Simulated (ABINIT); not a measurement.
# SnS2 (Berndtite-2T) (P1) in ABINIT: convergence with smearing width

Aim: find how far smearing width must go before the results for SnS2 (Berndtite-2T) settle, at PBEsol. This setting moves, with any that are tied to it; all else stays.

All numbers are computed with ABINIT 10.8.3 (patched build); they aren't measurements. Logs are shortened: lines on timing, memory, paths and dates and some standing lists are left out, and cuts for length are marked. The log counts tension as positive stress, the text compression.

**1. The cell of the first run**

The typed cell holds 3 atoms: a = 3.639 Å, b = 3.639 Å, c = 5.868 Å, α = 90.00°, β = 90.00°, γ = 120.00°.

The cell isn't the ideal one: atoms moved at random, drawn with an rms of 0.05 Å.

**2. With smearing width 0.272 eV**

Contents of run.abi:

```
# Pseudopotentials
pp_dirpath "./"
pseudos "Sn.upf, S.upf"

# Structure
acell 6.8767133675 6.8767133676 11.0889128993
rprim
     1.0000000000     0.0000000000     0.0000000000
    -0.5000000000     0.8660254038     0.0000000000
     0.0000000000     0.0000000000     1.0000000000
ntypat 2
znucl 50 16
natom 3
typat 1 2 2
xred
    -0.0098440000    -0.0114760000     0.0045100000
     0.6603150000     0.3325520000     0.7489740000
     0.3361340000     0.6677450000     0.2445990000
chkprim 0
chksymtnons 0
tolsym 1.0e-6

# Plane-wave basis
ecut 36.0

# k points
kptopt 1
ngkpt 5 5 3
nshiftk 1
shiftk 0.0 0.0 0.0

# Exchange and correlation
ixc -116133

# Bands and occupations
nband 17
occopt 6
tsmear 0.272 eV

# SCF cycle
nstep 100
tolvrs 1.0e-10

# Output
iomode 3
prtwf 0
prtden 0
prteig 0
prtebands 0
prtvol 2
```

Potentials or basis: PseudoDojo NC SR PBEsol v0.4.1 standard.

Launch:

```bash
abinit run.abi > log 2>&1
```

Wall time 2 min (1 thread of Arm Neoverse V1, shared host); peak memory 0.12 GiB.

The run converged. Its results:

```
Free energy                                           : -2740.3750 eV
Pressure                                              : 2.3 GPa
Largest force                                         : 0.875 eV/Å
Band gap on the k mesh                                : 1.35 eV, indirect (least direct gap 1.84 eV)
Valence electrons inside the program's atomic spheres : Sn 10.48; S 3.86, 3.89
```

**3. With smearing width 0.2 eV**

run.abi, as its differences from that of step 2:

```diff
@@ -37,3 +37,3 @@
 occopt 6
-tsmear 0.272 eV
+tsmear 0.2 eV
```

Potentials or basis: PseudoDojo NC SR PBEsol v0.4.1 standard.

Launch:

```bash
abinit run.abi > log 2>&1
```

Wall time 2 min (1 thread of Arm Neoverse V1, shared host); peak memory 0.12 GiB.

It converged, with:

- Free energy: -2740.3734 eV
- Pressure: 2.3 GPa
- Largest force: 0.900 eV/Å
- Band gap on the k mesh: 1.36 eV, indirect (least direct gap 1.84 eV)
- Valence electrons inside the program's atomic spheres: Sn 10.48; S 3.86, 3.89

**4. With smearing width 0.136 eV**

run.abi, as its differences from that of step 3:

```diff
@@ -37,3 +37,3 @@
 occopt 6
-tsmear 0.2 eV
+tsmear 0.136 eV
```

Launch:

```bash
abinit run.abi > log 2>&1
```

It took 2 min on 1 thread of Arm Neoverse V1, shared host; peak memory 0.12 GiB.

It converged, with:

```
Free energy                                           : -2740.3754 eV
Pressure                                              : 2.3 GPa
Largest force                                         : 0.889 eV/Å
Band gap on the k mesh                                : 1.35 eV, indirect (least direct gap 1.84 eV)
Valence electrons inside the program's atomic spheres : Sn 10.48; S 3.86, 3.89
```

**5. With smearing width 0.1 eV**

run.abi, as its differences from that of step 4:

```diff
@@ -37,3 +37,3 @@
 occopt 6
-tsmear 0.136 eV
+tsmear 0.1 eV
```

Launch:

```bash
abinit run.abi > log 2>&1
```

It took 2 min on 1 thread of Arm Neoverse V1, shared host; peak memory 0.12 GiB.

The run converged. Its results:

| Property | Result |
| --- | --- |
| Free energy | -2740.3761 eV |
| Pressure | 2.3 GPa |
| Largest force | 0.880 eV/Å |
| Band gap on the k mesh | 1.35 eV, indirect (least direct gap 1.84 eV) |
| Valence electrons inside the program's atomic spheres | Sn 10.48; S 3.86, 3.89 |

**6. With smearing width 0.05 eV**

run.abi, as its differences from that of step 5:

```diff
@@ -37,3 +37,3 @@
 occopt 6
-tsmear 0.1 eV
+tsmear 0.05 eV
```

Potentials or basis: PseudoDojo NC SR PBEsol v0.4.1 standard.

Launch:

```bash
abinit run.abi > log 2>&1
```

Wall time 2 min (1 thread of Arm Neoverse V1, shared host); peak memory 0.12 GiB.

Results (log left out):

```yaml
Free_energy: -2740.3763 eV
Pressure: 2.3 GPa
Largest_force: 0.875 eV/Å
Band_gap_on_the_k_mesh: 1.35 eV, indirect (least direct gap 1.84 eV)
Valence_electrons_inside_the_program's_atomic_spheres: Sn 10.48; S 3.86, 3.89
```

**7. With smearing width 0.025 eV**

run.abi, as its differences from that of step 6:

```diff
@@ -37,3 +37,3 @@
 occopt 6
-tsmear 0.05 eV
+tsmear 0.025 eV
```

Launch:

```bash
abinit run.abi > log 2>&1
```

It took 2 min on 1 thread of Arm Neoverse V1, shared host; peak memory 0.12 GiB.

The run converged. Its results:

```yaml
Free_energy: -2740.3764 eV
Pressure: 2.3 GPa
Largest_force: 0.875 eV/Å
Band_gap_on_the_k_mesh: 1.35 eV, indirect (least direct gap 1.84 eV)
Valence_electrons_inside_the_program's_atomic_spheres: Sn 10.48; S 3.86, 3.89
```

**8. With smearing width 0.01 eV**

run.abi, as its differences from that of step 7:

```diff
@@ -37,3 +37,3 @@
 occopt 6
-tsmear 0.025 eV
+tsmear 0.01 eV
```

Potentials or basis: PseudoDojo NC SR PBEsol v0.4.1 standard.

Launch:

```bash
abinit run.abi > log 2>&1
```

run.abo:

```text
.Version 10.8.3 of ABINIT
 Symmetries : space group P1 (#  1); Bravais aP (primitive triclinic)
================================================================================
 Values of the parameters that define the memory need of the present run
     intxc =       0    ionmov =       0      iscf =       7    lmnmax =       6
     lnmax =       6     mgfft =      60  mpssoang =       3    mqgrid =    3001
     natom =       3  nloc_mem =       1    nspden =       1   nspinor =       1
    nsppol =       1      nsym =       1    n1xccc =    2501    ntypat =       2
    occopt =       6   xclevel =       2
       mpw =        4704          nfft =       96000          nkpt =          38
================================================================================
================================================================================

--------------------------------------------------------------------------------
------------- Echo of variables that govern the present computation ------------
--------------------------------------------------------------------------------
 -outvars: echo values of preprocessed input variables --------
            acell      6.8767133675E+00  6.8767133676E+00  1.1088912899E+01 Bohr
              amu      1.18710000E+02  3.20660000E+01
          chkprim           0
      chksymtnons           0
             ecut      3.60000000E+01 Hartree
              ixc     -116133
         kptrlatt        5    0    0      0    5    0      0    0    3
          kptrlen      3.32667387E+01
            natom           3
            nband          17
            ngfft          40      40      60
             nkpt          38
            nstep         100
             nsym           1
           ntypat           2
           occopt           6
           prtden           0
        prtebands           0
           prteig           0
           prtvol           2
            prtwf           0
            rprim      1.0000000000E+00  0.0000000000E+00  0.0000000000E+00
                      -5.0000000000E-01  8.6602540380E-01  0.0000000000E+00
                       0.0000000000E+00  0.0000000000E+00  1.0000000000E+00
          spgroup           1
           tolsym      1.00000000E-06
           tolvrs      1.00000000E-10
           tsmear      3.67493222E-04 Hartree
            typat      1  2  2
           xangst     -1.4941733990E-02 -3.6166228892E-02  2.6464679982E-02
                       1.7978079198E+00  1.0480264683E+00  4.3949794290E+00
                       8.2295984767E-03  2.1043759595E+00  1.4353069310E+00
            xcart     -2.8235785086E-02 -6.8344267613E-02  5.0010997176E-02
                       3.3973645953E+00  1.9804829978E+00  8.3053074498E+00
                       1.5551687247E-02  3.9766942295E+00  2.7123370063E+00
[... 288 lines left out ...]
    3     -0.13503006333522    -0.16383702840929     0.69256844430086
 frms,max,avg= 3.8322937E-01 8.2904598E-01  -9.474E-08 -6.611E-08  4.233E-06 e/A
 length scales=  6.876713367500  6.876713367600 11.088912899300 bohr
              =  3.638999997524  3.638999997577  5.867999996017 angstroms
 Fermi (or HOMO) energy (hartree) =   0.16908   Average Vxc (hartree)=  -0.36796
 Eigenvalues (hartree) for nkpt=  38  k points:
 kpt#   1, nband= 17, wtk=  0.01333, kpt=  0.0000  0.0000  0.0000 (reduced coord)
  -0.63256   -0.63235   -0.63066   -0.62961   -0.62960   -0.37649   -0.29549   -0.07155
   0.10519    0.11088    0.12460    0.12786    0.13832    0.20592    0.26602    0.33044
   0.33497
      occupation numbers for kpt#   1
   2.00000    2.00000    2.00000    2.00000    2.00000    2.00000    2.00000    2.00000
   2.00000    2.00000    2.00000    2.00000    2.00000    0.00000    0.00000    0.00000
   0.00000
 kpt#   2, nband= 17, wtk=  0.02667, kpt=  0.2000  0.0000  0.0000 (reduced coord)
  -0.63356   -0.63153   -0.63027   -0.62983   -0.62951   -0.35985   -0.28450   -0.07095
   0.02239    0.07270    0.07582    0.13304    0.13504    0.24113    0.30063    0.35056
   0.35547
      occupation numbers for kpt#   2
   2.00000    2.00000    2.00000    2.00000    2.00000    2.00000    2.00000    2.00000
   2.00000    2.00000    2.00000    2.00000    2.00000    0.00000    0.00000    0.00000
   0.00000
 kpt#   3, nband= 17, wtk=  0.02667, kpt=  0.4000  0.0000  0.0000 (reduced coord)
[... 272 lines left out ...]
  -0.63475   -0.63191   -0.63044   -0.62896   -0.62850   -0.29344   -0.27351   -0.12919
  -0.02753   -0.00064    0.03315    0.10380    0.12242    0.22860    0.33884    0.35693
   0.38295
      occupation numbers for kpt#  37
   2.00000    2.00000    2.00000    2.00000    2.00000    2.00000    2.00000    2.00000
   2.00000    2.00000    2.00000    2.00000    2.00000    0.00000    0.00000    0.00000
   0.00000
 kpt#  38, nband= 17, wtk=  0.02667, kpt= -0.2000 -0.2000  0.3333 (reduced coord)
  -0.63433   -0.63166   -0.63040   -0.62968   -0.62854   -0.32599   -0.27739   -0.09399
  -0.01050    0.02188    0.06060    0.09183    0.12632    0.23750    0.32950    0.36147
   0.38928
      occupation numbers for kpt#  38
   2.00000    2.00000    2.00000    2.00000    2.00000    2.00000    2.00000    2.00000
   2.00000    2.00000    2.00000    2.00000    2.00000    0.00000    0.00000    0.00000
   0.00000
 Total charge density [el/Bohr^3]
)     Maximum=    1.2677E+00  at reduced coord.    0.1000    0.0500    0.9667
)Next maximum=    1.2661E+00  at reduced coord.    0.0500    0.9500    0.0500
)     Minimum=    1.4139E-03  at reduced coord.    0.0000    0.0000    0.5000
)Next minimum=    1.4296E-03  at reduced coord.    0.0000    0.0250    0.5000
   Integrated=    2.6000E+01

--- !EnergyTerms
iteration_state     : {dtset: 1, }
comment             : Components of total free energy in Hartree
kinetic             :  5.49936713508104E+01
hartree             :  2.84385000240514E+01
xc                  : -2.81692802375930E+01
Ewald energy        : -5.85452971020709E+01
psp_core            :  2.85589085598791E+00
local_psp           : -8.09120645516455E+01
non_local_psp       : -1.93683946893444E+01
internal            : -1.00706974349804E+02
'-kT*entropy'       : -1.16741059006590E-18
total_energy        : -1.00706974349804E+02
total_energy_eV     : -2.74037637669662E+03
band_energy         : -7.07451473546044E+00
...

 Cartesian components of stress tensor (hartree/bohr^3)
  sigma(1 1)= -8.00873964E-05  sigma(3 2)=  5.92036246E-06
  sigma(2 2)= -7.19198110E-05  sigma(3 1)=  1.82733605E-05
  sigma(3 3)= -8.22833003E-05  sigma(2 1)= -4.00910712E-06

-Cartesian components of stress tensor (GPa)         [Pressure=  2.2977E+00 GPa]
- sigma(1 1)= -2.35625255E+00  sigma(3 2)=  1.74183077E-01
- sigma(2 2)= -2.11595389E+00  sigma(3 1)=  5.37620828E-01
- sigma(3 3)= -2.42085827E+00  sigma(2 1)= -1.17952004E-01

== END DATASET(S) ==============================================================
================================================================================

 -outvars: echo values of variables after computation  --------
            acell      6.8767133675E+00  6.8767133676E+00  1.1088912899E+01 Bohr
           etotal     -1.0070697435E+02
            fcart      1.7878585194E-03  5.1625639245E-03 -1.6122377347E-02
                       8.3805813219E-04 -1.9764409944E-03  2.6540654365E-03
                      -2.6259166516E-03 -3.1861229301E-03  1.3468311910E-02
            rprim      1.0000000000E+00  0.0000000000E+00  0.0000000000E+00
                      -5.0000000000E-01  8.6602540380E-01  0.0000000000E+00
                       0.0000000000E+00  0.0000000000E+00  1.0000000000E+00
           strten     -8.0087396408E-05 -7.1919810970E-05 -8.2283300307E-05
                       5.9203624612E-06  1.8273360522E-05 -4.0091071245E-06
           xangst     -1.4941733990E-02 -3.6166228892E-02  2.6464679982E-02
                       1.7978079198E+00  1.0480264683E+00  4.3949794290E+00
                       8.2295984767E-03  2.1043759595E+00  1.4353069310E+00
             xred     -9.8440000000E-03 -1.1476000000E-02  4.5100000000E-03
                       6.6031500000E-01  3.3255200000E-01  7.4897400000E-01
                       3.3613400000E-01  6.6774500000E-01  2.4459900000E-01
 Calculation completed.
```

Run time: 2 min. Hardware: 1 thread of Arm Neoverse V1, shared host; peak memory 0.12 GiB.

What came out:

| Item | Value |
| --- | --- |
| Free energy | -2740.3764 eV |
| Pressure | 2.3 GPa |
| Largest force | 0.875 eV/Å |
| Band gap on the k mesh | 1.35 eV, indirect (least direct gap 1.84 eV) |
| Valence electrons inside the program's atomic spheres | Sn 10.48; S 3.86, 3.89 |

**9. Summary**

| smearing width | energy less the tightest run (meV/atom) | largest force (eV/Å) | gap on the mesh (eV) | SCF cycles | CPU time (s) | peak memory (GiB) |
| --- | --- | --- | --- | --- | --- | --- |
| 0.272 eV | 0.47 | 0.875 | 1.349 | 13 | 120 | 0.12 |
| 0.2 eV | 1.01 | 0.900 | 1.356 | 13 | 120 | 0.12 |
| 0.136 eV | 0.31 | 0.889 | 1.353 | 13 | 120 | 0.12 |
| 0.1 eV | 0.09 | 0.880 | 1.350 | 13 | 120 | 0.12 |
| 0.05 eV | 0.01 | 0.875 | 1.349 | 13 | 120 | 0.12 |
| 0.025 eV | 0.00 | 0.875 | 1.349 | 13 | 120 | 0.12 |
| 0.01 eV | 0.00 | 0.875 | 1.349 | 13 | 120 | 0.12 |

Against the tightest run, the energy stays within 1 meV/atom from 0.136 eV on; the largest force stays within 0.005 eV/Å from 0.1 eV on; the gap on the mesh stays within 0.01 eV from 0.272 eV on. The tightest run that finished is the yardstick and may itself not be fully converged.

Caveats: spin-orbit coupling is left out, which moves the levels of the heavy elements; an odd mesh through Γ misses points on the zone boundary, where band edges often lie.
